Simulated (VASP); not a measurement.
A run of VASP 6.6.1 is set up as follows.

The input INCAR:

```
SYSTEM = B5W2
PREC = Accurate
ENCUT = 600
EDIFF = 1E-6
ISMEAR = -1
SIGMA = 0.05
LREAL = .False.
LASPH = .True.
NELM = 80
ALGO = Fast
ISIF = 3
LWAVE = .False.
LCHARG = .False.
IBRION = 2
NSW = 40
EDIFFG = -0.01
```

File KPOINTS:

```
regular mesh
0
Gamma
  7 7 7
  0 0 0
```

File POSCAR:

```
B5W2
1.0
    1.5055000000      0.8692008303      6.9766666667
   -1.5055000000      0.8692008303      6.9766666667
    0.0000000000     -1.7384016605      6.9766666667
W B
2 5
Direct
    0.9250000000      0.9250000000      0.9250000000
    0.0750000000      0.0750000000      0.0750000000
    0.5000000000      0.5000000000      0.5000000000
    0.6670000000      0.6670000000      0.6670000000
    0.3330000000      0.3330000000      0.3330000000
    0.8140000000      0.8140000000      0.8140000000
    0.1860000000      0.1860000000      0.1860000000
```

Potentials or basis: VASP PAW LDA potentials, release 64 (W_sv, B).

Command:

```console
$ cat potpaw_LDA.64/W_sv/POTCAR potpaw_LDA.64/B/POTCAR > POTCAR
$ mpirun -np 1 vasp_std > vasp.out
```

(1) Predict the space group after relaxing (to 0.05 Å).

(2) Estimate the relaxed cell.

(3) What does it give for the band gap on the k mesh?

Results:

(1) R-3m (No. 166).

(2) a = 7.253 Å, b = 7.253 Å, c = 7.253 Å, α = 24.35°, β = 24.35°, γ = 24.35°.

(3) none (metal or under the smearing width).

The LDA cell relaxation behind this (7 atoms in its input) took 40 min of wall time on one MPI rank of Intel Xeon Platinum 8375C (Ice Lake). The host was shared with other jobs.
